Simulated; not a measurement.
# SiC with Eu replacing Si: a run for the field gradients

```yaml
crystal:
  lattice:
    - [6.19, 0.0, 0.0]
    - [-3.095, 5.3606972494, 0.0]
    - [0.0, 0.0, 15.17]
  atoms:
    - { symbol: Si, position: [-0.0032548428, -0.0069867909, 0.1188052597] }
    - { symbol: Si, position: [-0.0032540835, 0.5038940552, 0.1188056442] }
    - { symbol: Si, position: [0.5003738556, 0.0002713374, 0.1247633387] }
    - { symbol: Si, position: [0.5076228069, 0.503893415, 0.1188070026] }
    - { symbol: Si, position: [0.0001984472, -6.7057e-05, 0.6268332322] }
    - { symbol: Si, position: [0.0001993984, 0.5004358427, 0.6268332189] }
    - { symbol: Si, position: [0.5003665408, 0.0002691896, 0.6301324585] }
    - { symbol: Si, position: [0.5006940537, 0.5004327981, 0.626833161] }
    - { symbol: Eu, position: [0.1670179487, 0.3335963375, 0.2749011366], spin: 7.0 }
    - { symbol: Si, position: [0.17135816, 0.8357650614, 0.2969153502] }
    - { symbol: Si, position: [0.6648648649, 0.3292769972, 0.2969170514] }
    - { symbol: Si, position: [0.664862508, 0.8357643193, 0.2969159444] }
    - { symbol: Si, position: [0.331074607, 0.1695698482, 0.7931523441] }
    - { symbol: Si, position: [0.3310753213, 0.6616769468, 0.793152155] }
    - { symbol: Si, position: [0.8389711508, 0.1695709176, 0.7931529147] }
    - { symbol: Si, position: [0.8337032982, 0.6669366496, 0.7917067687] }
    - { symbol: Si, position: [0.1670457431, 0.3336089725, 0.9694669587] }
    - { symbol: Si, position: [0.1659945933, 0.8330825311, 0.95423604] }
    - { symbol: Si, position: [0.6675680107, 0.3346562564, 0.954235678] }
    - { symbol: Si, position: [0.6675684059, 0.8330819662, 0.9542362527] }
    - { symbol: Si, position: [0.3361101475, 0.1645150575, 0.4620051844] }
    - { symbol: Si, position: [0.3361092947, 0.6717665354, 0.4620055647] }
    - { symbol: Si, position: [0.8288595338, 0.1645164153, 0.4620051797] }
    - { symbol: Si, position: [0.833692464, 0.6669333114, 0.4604758688] }
    - { symbol: C, position: [-0.0063589921, -0.0132006174, -0.0058845884] }
    - { symbol: C, position: [-0.0063601517, 0.5070113483, -0.0058835726] }
    - { symbol: C, position: [0.5003772179, 0.0002739285, -0.0021213641] }
    - { symbol: C, position: [0.5138537311, 0.5070112862, -0.0058815504] }
    - { symbol: C, position: [8.87814e-05, -0.0002757726, 0.5028970617] }
    - { symbol: C, position: [8.8265e-05, 0.5005362721, 0.5028973249] }
    - { symbol: C, position: [0.5003616089, 0.0002672375, 0.5094053398] }
    - { symbol: C, position: [0.5008971765, 0.5005343192, 0.5028975027] }
    - { symbol: C, position: [0.1670366674, 0.3335970375, 0.123515293] }
    - { symbol: C, position: [0.1678818225, 0.8340217941, 0.1674771846] }
    - { symbol: C, position: [0.6666161907, 0.3327593033, 0.1674786833] }
    - { symbol: C, position: [0.6666140123, 0.8340228352, 0.1674770476] }
    - { symbol: C, position: [0.3324985194, 0.1681354508, 0.6694483773] }
    - { symbol: C, position: [0.3324999841, 0.6645364548, 0.6694481981] }
    - { symbol: C, position: [0.8361070811, 0.1681386334, 0.669448502] }
    - { symbol: C, position: [0.8336953829, 0.6669319558, 0.6682804905] }
    - { symbol: C, position: [0.1670428345, 0.3336077931, 0.8380293011] }
    - { symbol: C, position: [0.1686911739, 0.834431155, 0.8310764667] }
    - { symbol: C, position: [0.6662133796, 0.3319520526, 0.8310768634] }
    - { symbol: C, position: [0.6662137613, 0.8344320144, 0.8310771677] }
    - { symbol: C, position: [0.3492352442, 0.1513951502, 0.3430707567] }
    - { symbol: C, position: [0.3492334449, 0.6980116876, 0.3430714152] }
    - { symbol: C, position: [0.8026077416, 0.1513925137, 0.3430718297] }
    - { symbol: C, position: [0.8336975041, 0.6669393239, 0.335899604] }
magnetization:
  spin_polarized: true
total_charge: -2
kpoints:
  mp_grid: { grid: [4, 4, 2] }
scf:
  occupations: { method: fermi_dirac, width: 0.01 }
  max_iter: 75
hamiltonian:
  xc: b3-lyp
  pseudopotentials: { kind: paw }
output:
  forces: true
  stress: true
  populations: true
  efg: { quadrupole_moments_barn: { Eu: 0.903 }, contact_densities: true }
```

```sh
dft run input.yaml --threads 4 --pin off --max-ram 8192MiB --backend cpu --events-out ev --progress --plain --runs-dir out
```

Task: Does this calculation finish, and if not, why?

Result: The input was rejected before any iteration. The input holds an unknown functional. The program says:

```
Error: YAML parse error: error: line 64 column 7: hamiltonian.xc: unknown variant `b3-lyp`, expected one of `lda`, `lda-pw`, `pw92`, `pbe`, `pbesol`, `rpbe`, `revpbe`, `blyp`, `pbe0`, `revpbe0`, `b3lyp`, `b3lyp5`, `hse06`, `wpbeh`, `hiss`, `lc_wpbe`, `cam_b3lyp`, `hf`, `r2scan`, `r2scanh`, `r2scan0`, `r2scan50`
  --> <input>:64:7
   |
62 |   max_iter: 75
63 | hamiltonian:
64 |   xc: b3-lyp
   |       ^ hamiltonian.xc: unknown variant `b3-lyp`, expected one of `lda`, `lda-pw`, `pw92`, `pbe`, `pbesol`, `rpbe`, `revpbe`, `blyp`, `pbe0`, `revpbe0`, `b3lyp`, `b3lyp5`, `hse06`, `wpbeh`, `hiss`, `lc_wpbe`, `cam_b3lyp`, `hf`, `r2scan`, `r2scanh`, `r2scan0`, `r2scan50`
65 |   pseudopotentials: { kind: paw }
66 | output:
   |
```

Against a sound input the change was `hamiltonian.xc`: pbe → b3-lyp; `scf.max_iter`: not typed → 75.

With the sound settings the run converges and gives V_zz (10²¹ V/m²) Si1 1.29 (η 0.77), Si3 0.61 (η 0.00), Si5 -0.87 (η 0.00), Si7 -1.97 (η 0.00), Eu -25.7 (η 0.00), Si10 3.05 (η 0.03), among others; a site carries the number of its first atom in the input. These hold for the positions as typed, which a relaxation reached. The defect repeats with the cell of 48 atoms, so it feels its images: sites between two images don't show the values beside a lone defect, and zeros or small values of η there can come from the images' arrangement. C and Si carry a gradient in the pure host already, so the values there aren't the defect's effect alone. The centre was started off its lattice site, so that it could distort. A uniform background compensates the cell's charge. The defect cell has no gap above 0.1 eV on its mesh, so the values can hang on the smearing and the k-mesh. Without spin–orbit coupling the gradients at and beside Eu can be off by some per cent, at some sites by more.
